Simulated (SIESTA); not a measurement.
**CoO under changes of volume**

One of the cells (11.640 Å³/atom); the others are scaled copies at fixed shape and fractional positions:

```
CELL_PARAMETERS angstrom
1.61283 0.93117 2.58347
-1.61283 0.93117 2.58347
0.00000 -1.86234 2.58347
ATOMIC_POSITIONS crystal
Co 0.99898 0.99898 0.99898
O 0.75102 0.75102 0.75102
```

Measurements of this composition are mostly on another form, of space group No. 225.

| Quantity | Value |
| --- | --- |
| Program | SIESTA 5.4.2 |
| Functional | PBEsol |
| Potentials or basis | PseudoDojo 0.4 standard (PBEsol files) |
| Basis | DZP (energy shift 0.003 Ry; two zetas on semicore shells) |
| Grid cutoff | 800 Ry |
| Energy shift | 0.003 Ry |
| k mesh | 10 × 10 × 10 |
| Occupations | fermi-dirac, width 0.05 eV |
| Spin | collinear spin, ferromagnetic start |
| Starting moments | [2.0, 0.0] μB |

```tsv
volume (Å³/atom)	energy over the lowest point (meV/atom)	pressure (GPa)	moment (μB per cell)	largest force (eV/Å)
10.727	0.00	-0.1	2.46	0.339
10.955	1.44	-2.1	2.62	0.301
11.183	5.51	-4.2	2.74	0.273
11.640	23.23	-8.6	2.88	0.232
11.868	36.75	-10.6	2.92	0.215
12.096	?	?	?	?
```

Question: What does the run at 12.096 Å³/atom give?

Answer: Energy over the lowest point 53.17 meV/atom; pressure -12.6 GPa; moment 2.95 μB per cell; largest force 0.196 eV/Å.

Worked out: A Birch-Murnaghan fit of order 3 (a polynomial in V^(-2/3)) to the other rows has its minimum at 10.73 Å³/atom, just outside them, with B0 = V·E''(V) = 86 GPa (rough, since the energies scatter) at fixed shape and positions, which overstates the stiffness. It gives 53.57 meV/atom at 12.096 Å³/atom, against the run's 53.17, and -dE/dV = -12.9 GPa, against -12.6. A parabola through the other rows of the moment, of slope -0.0821 μB per Å³/atom there, extrapolates to 2.91 μB, against the run's 2.95.

Energies are extrapolated to zero smearing.

Caveats: short orbitals over semicore shells can move pressures by several GPa; the basis of atomic orbitals isn't converged, which shifts pressures, moduli and gaps; a cell with one magnetic atom can't hold antiferromagnetic order, which such compounds often take.

Timing: 6 timed runs behind this (PBEsol single point; inputs of 2 atoms) took 65 to 84 s of wall time each (median 72 s), on one thread of Arm Neoverse V2. Launch command of the longest: `siesta < CoO.fdf > CoO.out 2>&1`. The hosts were shared with other jobs.
